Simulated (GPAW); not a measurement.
The system is Os.

```
Os
1.0
     2.73410    0.00000    0.00000
    -1.36705    2.36780    0.00000
     0.00000    0.00000    4.31970
Os
2
Direct
  0.66667 0.33333 0.75000
  0.33333 0.66667 0.25000
```

- Program: GPAW 26.7.0
- Task: relaxation of cell and atoms
- Functional: mBEEF
- Potentials or basis: GPAW PAW data sets (gpaw-data 1.2.1)
- Cutoff: 600 eV
- Basis: pw
- k mesh: 8 × 8 × 5
- Occupations: fermi-dirac, width 0.05 eV
- Spin: no spin polarisation

At the start: pressure -17.8 GPa; volume 13.98 Å³/atom.

Task: How do energy, volume and symmetry change on relaxing?

Result: Over 5 steps the energy falls by 34.1 meV/atom and the volume is 13.39 Å³/atom (-4.2 %); space group P6_3/mmc (No. 194, to 0.05 Å).

Step by step:
```csv
step,energy change (eV),largest force (eV/Å),pressure (GPa),volume (Å³)
1,0.0000,0.0001,-17.77,27.96
2,-0.0644,0.0000,-4.43,27.05
3,-0.0681,0.0000,0.27,26.77
4,-0.0681,0.0000,0.01,26.78
5,-0.0681,0.0000,-0.04,26.78
```

Final structure:
```
CELL_PARAMETERS angstrom
2.69448 0.00000 0.00000
-1.34724 2.33349 0.00000
0.00000 0.00000 4.25984
ATOMIC_POSITIONS crystal
Os 0.66667 0.33333 0.75000
Os 0.33333 0.66667 0.25000
```

Caveat: the real-space grid changes only in steps as the cell moves; the PAW data sets were made with another functional, which shifts forces and pressure a little.

Cost: the mBEEF cell relaxation behind this (2 atoms in its input) took 5.8 min of wall time on one thread of Arm Neoverse V1. The host was shared with other jobs.
